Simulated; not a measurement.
Runs of the program on SiRu. The structure is cubic, space group Pm-3m (No. 221). The conventional cell has a = 2.916 Å, b = 2.916 Å, c = 2.916 Å, α = 90.00°, β = 90.00°, γ = 90.00°. Around Ru (site symmetry m-3m) lie 8 Si at 2.53 Å. Si (site symmetry m-3m) is surrounded by 8 Ru at 2.53 Å. The cell comes from a database or a generator and needn't be the stable form of this composition.

```csv
task,level,cutoff (eV),pressure (GPa),V0 of scaled cells (Å³/atom),B0 (GPa)
equation of state,r2SCAN,-,-,(a),277
band structure,LDA,250,-6.1,-,-
band structure,PBE,250,5.7,-,-
band structure,PBEsol,250,-1.4,-,-
equation of state,LDA,-,-,12.13,291
equation of state,PBEsol,-,-,12.33,(b)
```

Alike in all rows: potentials or basis all-electron LAPW, scalar-relativistic; no spin polarisation; cell as given; k mesh 9 × 9 × 9; smearing fermi-dirac 0.05 eV; basis error allowed 0.001 eV/atom.

Question: Estimate the missing entries.

Answer: (a) 12.39; (b) 279.

Timing: 6 timed runs behind this (inputs of 2 atoms) needed 21 s to 2.4 min of wall time each (median 65 s), on one thread of Intel Xeon at 2.5 GHz (Skylake/Cascade Lake). The hosts were shared, and the program was a development build.
